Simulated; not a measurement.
Wanted: the native input for a run.

| Quantity | Value |
| --- | --- |
| Task | single point |
| Functional | HSE06 form with a typed share of exact exchange |
| Potentials or basis | built-in PAW |
| Cutoff | 420 eV (not typed: the program's choice for these potentials) |
| k mesh | 4 × 4 × 3 |
| Occupations | fermi-dirac, width 0.05 eV |
| Spin | no spin polarisation |
| Screening (1/Å) | 0.2 |
| Share of exact exchange | 0.3 |

Crystal: ZnCdSe2.

```
Cd Se Zn
1.0
     4.15045    0.00000    0.00000
     0.00000    4.15045    0.00000
     0.00000    0.00000    5.96197
Cd Se Zn
1 2 1
Cartesian
  0.0000 0.0000 0.0000
  2.0752 0.0000 1.6331
  0.0000 2.0752 4.3289
  2.0752 2.0752 2.9810
```

The cell comes from a database or a generator and needn't be the stable form of this composition.

One way to write it, as run:

input

```
crystal:
  lattice:
    - [4.15045226, 0.0, 0.0]
    - [0.0, 4.15045226, 0.0]
    - [0.0, 0.0, 5.96197231]
  atoms:
    - { symbol: Cd, position: [0.0, 0.0, 0.0] }
    - { symbol: Se, position: [0.5, 0.0, 0.27392259] }
    - { symbol: Se, position: [0.0, 0.5, 0.72607741] }
    - { symbol: Zn, position: [0.5, 0.5, 0.5] }
hamiltonian:
  xc: { exchange: pbe, correlation: pbe, exx: { coeff: 0.3, omega: 0.2 } }
  pseudopotentials: { kind: paw }
kpoints:
  mp_grid: { grid: [4, 4, 3] }
scf:
  occupations: { method: fermi_dirac, width: 0.05 }
output:
  forces: true
  stress: true
  eigenvalues: true
```

Results of the run:

```
Pressure               : 0.4 GPa
Largest force          : 0.110 eV/Å
Band gap on the k mesh : 2.04 eV, direct
```

Caveat: odd divisions of the mesh miss points on the zone boundary, where band edges often lie, so the gap on the mesh can be too wide; the PAW data sets come from PBE, with cores solved anew for the run's functional, which leaves a small shift of forces and pressure; the thresholds are loose for stress.

Wall time 19 s on 1 × NVIDIA H100 80GB HBM3 with 2 threads of AMD EPYC 7R13 Processor (Zen 3), with other jobs on the host, peak memory 2.6 GiB.
